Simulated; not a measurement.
NaBH4 (P4_2/nmc) from a database of computed structures, relaxed with r2SCAN+rVV10. It is tetragonal, P4_2/nmc (No. 137); a = 4.258 Å, c = 5.769 Å in the conventional setting, 8.72 Å³ an atom. Na has 12 H at 2.40–2.51 Å and 6 B at 2.88–3.01 Å; B has 4 H at 1.22 Å and 6 Na at 2.88–3.01 Å; H has 1 B at 1.22 Å and 3 Na at 2.40–2.51 Å.

```xyz
12
Lattice="4.2581 0.0000 0.0000 0.0000 4.2581 0.0000 0.0000 0.0000 5.7693" Properties=species:S:1:pos:R:3 pbc="T T T"
Na    2.1291    2.1291    2.8847
Na    0.0000    0.0000    0.0000
B     2.1291    2.1291    0.0000
B     0.0000    0.0000    2.8847
H     4.2566    0.9983    2.1848
H     0.0016    3.2599    2.1848
H     0.9983    0.0016    3.5846
H     2.1275    1.1308    0.6999
H     1.1308    2.1307    5.0694
H     3.2599    4.2566    3.5846
H     3.1273    2.1275    5.0694
H     2.1307    3.1273    0.6999
```

The questions ask for values computed with an electronic-structure code on this geometry. No spin polarisation and no zero-point or thermal motion.

Task: Is there a gap with r2SCAN, and of what kind?

Result: r2SCAN gives an indirect gap of 6.81 eV, from Γ to Γ–Z (0.45 of the way from Γ); the least direct gap is 6.86 eV at Γ–Z (0.40 of the way from Γ).

Task: How does the gap change from r2SCAN to HSE06 (4×4×4)?

Result: The HSE06 gap is indirect, 7.59 eV (Γ to Γ–Z (0.45 of the way from Γ)), below the direct gap of 7.65 eV at Γ–Z (0.40 of the way from Γ). The gap differs by +0.78 eV from r2SCAN's.

Task: What does PBE0 give for the gap (4×4×4 mesh)?

Result: With PBE0 the valence top lies at Γ and the conduction bottom at Γ–Z (0.45 of the way from Γ), 8.33 eV higher; the smallest vertical gap, at Γ–Z (0.40 of the way from Γ), is 8.39 eV. The gap differs by +1.52 eV from r2SCAN's.

Task: What are ε∞ and the Born charges with r2SCAN?

Result: ε∞: 2.52 along x and y, 2.46 along z. Born charges, averaged over directions: Na +1.09, B +0.19, H -0.32 e. The program notes that the ground state's band table doesn't vouch for all the bands that the response reads.

Where an edge lies off the special points, it is a point of the mesh or the k point where a search put PBE's edge or least direct gap, reused for the other functionals, whose own edges may lie a little apart.

The meshes of the hybrids are coarse, so their gaps aren't converged to the digits shown.

PBE's own run along the path (6.32 eV) came before the search for the edges and missed one, so it isn't listed.

Time and hardware: 7 timed runs behind this (inputs of 12 atoms) took 43 s to 2.6 min of wall time each (median 66 s), on one NVIDIA H100 GPU, with 2 threads of AMD EPYC 7R13 (Zen 3). For example: r2SCAN single point, 43 s; PBE band structure, 49 s; r2SCAN+rVV10 relaxation, 66 s; PBE0 single point, 2 min; HSE06 single point, 2.5 min. The times give a sense of scale, and aren't a controlled comparison. The hosts were shared, and the program was a development build.
